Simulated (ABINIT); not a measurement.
Crystal: Ce.

```
Ce
1.0
    -1.94330    1.94330    1.94330
     1.94330   -1.94330    1.94330
     1.94330    1.94330   -1.94330
Ce
1
Direct
  0.00000 0.00000 0.00000
```

This isn't the form of Ce at room conditions, which is fcc.

* Program: ABINIT 10.8.3 (patched build)
* Task: relaxation of cell and atoms
* Functional: LDA
* Potentials or basis: JTH PAW LDA v2.0
* Cutoff: 544 eV
* k mesh: 8 × 8 × 8
* Occupations: fermi-dirac, width 0.05 eV
* Spin: collinear spin, ferromagnetic start
* Starting moments: [1.0] μB

At the start: pressure -6.1 GPa; volume 29.35 Å³/atom.

Problem. How do energy, volume and symmetry change on relaxing?

Solution. Over 7 steps the energy falls by 119.1 meV/atom and the volume is 24.34 Å³/atom (-17.1 %); space group Im-3m (No. 229, to 0.05 Å); moment 0.00 μB per cell.

Step by step:
```
step  energy change (eV)  largest force (eV/Å)  pressure (GPa)  volume (Å³)
   1              0.0000                0.0000           -6.11        29.35
   2             -0.0204                0.0000           -5.91        28.81
   3              0.0909                0.0000           18.03        19.71
   4             -0.1095                0.0000           -2.36        25.61
   5             -0.1184                0.0000           -0.69        24.68
   6             -0.1191                0.0000            0.03        24.33
   7             -0.1191                0.0000            0.00        24.34
```

Final structure:
```
Ce
1.0
    -1.82577    1.82577    1.82577
     1.82577   -1.82577    1.82577
     1.82577    1.82577   -1.82577
Ce
1
Cartesian
  0.0000 0.0000 0.0000
```

Caveat: the volume moved by over 15 %; the magnetic or orbital state may not be the lowest.

The LDA cell relaxation behind this took 97 s of wall time on 4 MPI ranks of Arm Neoverse V2. Command: `mpirun --bind-to none -np 4 abinit run.abi > log 2>&1`. The host was shared, so the time is rough.
